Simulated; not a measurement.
**Structure relaxation of Rb2In3**

Level of theory: DFT r2SCAN, scalar-relativistic, plane waves, PAW.

The start is a database structure of Rb2In3, space group I4/mmm (No. 139).

Input of the last, converged step (default PAW datasets):

```yaml
crystal:
  lattice:
    - [-3.45782827, 3.45782827, 7.96706017]
    - [3.45782827, -3.45782827, 7.96706017]
    - [3.45782827, 3.45782827, -7.96706017]
  atoms:
    - { symbol: Rb, position: [0.60980251, 0.60980251, 0.0] }
    - { symbol: Rb, position: [0.39019749, 0.39019749, 0.0] }
    - { symbol: Rb, position: [0.25, 0.75, 0.5] }
    - { symbol: Rb, position: [0.75, 0.25, 0.5] }
    - { symbol: In, position: [0.70455538, 0.0, 0.70455538] }
    - { symbol: In, position: [0.85296139, 0.85296139, 0.0] }
    - { symbol: In, position: [0.14703861, 0.14703861, 0.0] }
    - { symbol: In, position: [0.0, 0.70455538, 0.70455538] }
    - { symbol: In, position: [0.29544462, 0.0, 0.29544462] }
    - { symbol: In, position: [0.0, 0.29544462, 0.29544462] }
basis:
  ecutwfc: 500
kpoints:
  mp_grid: { grid: [8, 8, 8] }
hamiltonian:
  xc: r2scan
scf:
  occupations: { method: gaussian, width: 0.01 }
output:
  forces: true
  stress: true
  eigenvalues: true
relax:
  adjacent_minimum: "off"
  f_tol: 0.01
  max_steps: 80
  cell: { stress_tol: 0.05 }
```

Launched as:

```bash
dft run input.yaml --threads 4 --pin off --max-ram 10240MiB --backend cpu --events-out ev --progress --plain --runs-dir out
```

It took 3.8 min on 4 threads of Intel(R) Xeon(R) Platinum 8488C (Sapphire Rapids) (shared host), peak memory 3.4 GiB.

End of the output:

```
SCF converged after 4 iterations
Free energy (F): -46785.631345 eV
Harris-Foulkes:  -46785.631345 eV  (|F-HF|=2.91e-11)
Internal energy: -46785.631345 eV  (E = F + TS)
E sigma→0 (E₀):  -46785.631345 eV
Fermi energy:    6.448894 eV
--- Per-component energies (eV) ---
  E_band       = -788.489656
  E_kinetic    = 2225.706112
  E_local      = -11950.030129  (includes V_loc(G=0)·N_el)
  E_nonlocal   = 2886.740525
  E_hartree    = 4614.784252
  E_xc         = -1705.259654
  E_vxc        = -1247.034344  (∫ρ·V_xc dr)
  E_paw        = -35636.042617  (= ΣΔE_a)
  E_vpaw       = -2012.548296  (= ΣTr[D̂ρ^β])
  E_aug_tail   = 0.000045  (compensation charges beyond the density's cutoff)
  E_vtau       = 79.107865  (kinetic-family band-sum trace: ∫τ·v_τ [+ j·A + Jᵃ·Aᵃ] dr)
  E_ewald      = -7226.735444
  E_core_change = 5.205566  (= ΣΔE_core)
  E_smearing   =  0.000000  (= −TS)
  E_closure    = 0.000000  (closes the sum)
  Σ components = -46785.631345   (vs F -46785.631345, Δ=0.00e0)
--- Forces (eV/Å), atoms counted from 1 ---
  atom   1  Rb     0.00000000     0.00000000    -0.00124424
  atom   2  Rb     0.00000000     0.00000000     0.00124424
  atom   3  Rb     0.00000000     0.00000000     0.00000000
  atom   4  Rb     0.00000000     0.00000000     0.00000000
  atom   5  In     0.00000000    -0.00030689     0.00000000
  atom   6  In     0.00000000     0.00000000    -0.00031678
  atom   7  In     0.00000000     0.00000000     0.00031678
  atom   8  In    -0.00030689     0.00000000     0.00000000
  atom   9  In     0.00000000     0.00030689     0.00000000
  atom  10  In     0.00030689     0.00000000     0.00000000
  max |Σ_I F_I| component: 1.13e-17 eV/Å
--- Stress (GPa, compression-positive) ---
        0.002594       0.000000       0.000000
        0.000000       0.002594       0.000000
        0.000000       0.000000       0.007810
  P = ⅓ Tr σ = 0.0043 GPa (0.043 kbar)
--- Relaxed structure (3 steps of the walk, 3 accepted, 1 SCFs on fresh bases) ---
  F+E_penalty+E_count = -46785.63134490 eV   max|allowed force component| = 1.244e-3 eV/Å   (the final SCF, on the basis selected at the relaxed cell)
  cell:  # Å, volume = 380.4166 Å³
    - [-3.453901, 3.453901, 7.972226]
    - [3.453901, -3.453901, 7.972226]
    - [3.453901, 3.453901, -7.972226]
  atoms:
    - { symbol: Rb, position: [0.609527, 0.609527, 0.000000] }
    - { symbol: Rb, position: [0.390473, 0.390473, 0.000000] }
    - { symbol: Rb, position: [0.250000, 0.75, 0.5] }
    - { symbol: Rb, position: [0.75, 0.250000, 0.5] }
    - { symbol: In, position: [0.704311, 0.000000, 0.704311] }
    - { symbol: In, position: [0.853268, 0.853268, 0.000000] }
    - { symbol: In, position: [0.146732, 0.146732, 0.000000] }
    - { symbol: In, position: [0.000000, 0.704311, 0.704311] }
    - { symbol: In, position: [0.295689, 0.000000, 0.295689] }
    - { symbol: In, position: [0.000000, 0.295689, 0.295689] }
```

Total energies depend on the potentials used, so only differences within one code and one set of settings carry meaning.

The result has space group I4/mmm (No. 139). Rb on Wyckoff site e (2 atoms of the primitive cell) is coordinated by 1 Rb at 3.49 Å, 1 In at 3.89 Å, 4 Rb at 4.12 Å and 8 In at 4.12 Å; around Rb on Wyckoff site d (2 atoms of the primitive cell) lie 4 In at 3.83 Å, 4 Rb at 4.12 Å, 4 In at 4.23 Å and 4 Rb at 4.88 Å; In on Wyckoff site i (4 atoms of the primitive cell) has 3 In at 2.82–2.89 Å and 2 In at 3.11 Å; In on Wyckoff site e (2 atoms of the primitive cell) is coordinated by 4 In at 3.11 Å.

Against the elements it lies at -0.273 eV/atom. Formation energies are uncorrected and refer to the elements' standard structures at the same level.

A structure relaxed within its symmetry needn't be a true minimum.